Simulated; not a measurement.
# RbHO: a single-point run

Wanted: a converged single-point run for RbHO, and a check of what comes out. The structure is shown as the input types it.

Method: density functional or hybrid calculation with the settings of its input, plane waves.

1 further run of the same task is left out (it didn't finish).

### Step 1. Starting point

Symmetry: Cmc2_1, No. 36, orthorhombic system. Conventional cell: a = 4.119 Å, b = 10.837 Å, c = 4.220 Å, α = 90.00°, β = 90.00°, γ = 90.00°. Rb (site symmetry m) is surrounded by 4 H at 2.81 to 2.84 Å and 5 O at 2.84 to 3.05 Å. Around H (site symmetry m) lie 1 O at 0.97 Å. Around O (site symmetry m) lie 1 H at 0.97 Å.

Structure file:

```cif
data_structure
_symmetry_space_group_name_H-M 'Cmc2_1'
_symmetry_Int_Tables_number 36
_cell_length_a 4.1193
_cell_length_b 10.8372
_cell_length_c 4.2199
_cell_angle_alpha 90.000
_cell_angle_beta 90.000
_cell_angle_gamma 90.000
_cell_volume 188.38
loop_
_atom_site_label
_atom_site_type_symbol
_atom_site_symmetry_multiplicity
_atom_site_Wyckoff_symbol
_atom_site_fract_x
_atom_site_fract_y
_atom_site_fract_z
_atom_site_occupancy
Rb1 Rb 4 a 0.50000 0.63794 0.23705 1
H1 H 4 a 0.50000 0.96565 0.10461 1
O1 O 4 a 0.50000 0.89958 0.26031 1
```

### Step 2. Running it

input.yaml reads:

```yaml
crystal:
  lattice:
    - [4.119252188, 0.0, -0.0151761951]
    - [0.0, 4.2198561159, 0.0]
    - [-2.0372244232, 0.0, 5.426154016]
  atoms:
    - { symbol: Rb, position: [0.1380752833, 0.7629491828, 0.2760201896] }
    - { symbol: Rb, position: [0.8619247167, 0.2629491828, 0.7239798104] }
    - { symbol: H, position: [0.4656914259, 0.8953932009, 0.9314296814] }
    - { symbol: H, position: [0.5343085741, 0.3953932009, 0.0685703186] }
    - { symbol: O, position: [0.3993947171, 0.7396946162, 0.7992811869] }
    - { symbol: O, position: [0.6006052829, 0.2396946162, 0.2007188131] }
kpoints:
  mp_grid: { grid: [4, 4, 4] }
hamiltonian:
  xc: pbesol
scf:
  occupations: { method: methfessel_paxton, width: 1.5 }
  n_extra_bands: 5
output:
  forces: true
  stress: true
  eigenvalues: true
```

Run with:

```bash
dft run input.yaml --threads 4 --pin off --max-ram 4608MiB --backend cpu --events-out ev --progress --plain --runs-dir out
```

Q: Will this input give a usable result? If not, why, and what should change?

This run ends as converged. Convergence says nothing about whether the input makes sense.

The suspect setting: scf.occupations.width is 1.5. Occupations are smeared over electronvolts, wider than many features of the bands.

Run again and compare: set scf.occupations.width to 0.001.

Of two timed runs behind this (inputs of 6 atoms), the shorter needed 1.4 s of wall time and the longer 1.6 s, on 4 threads of Intel Xeon Platinum 8488C (Sapphire Rapids). The hosts were shared with other jobs. The program was a development build.
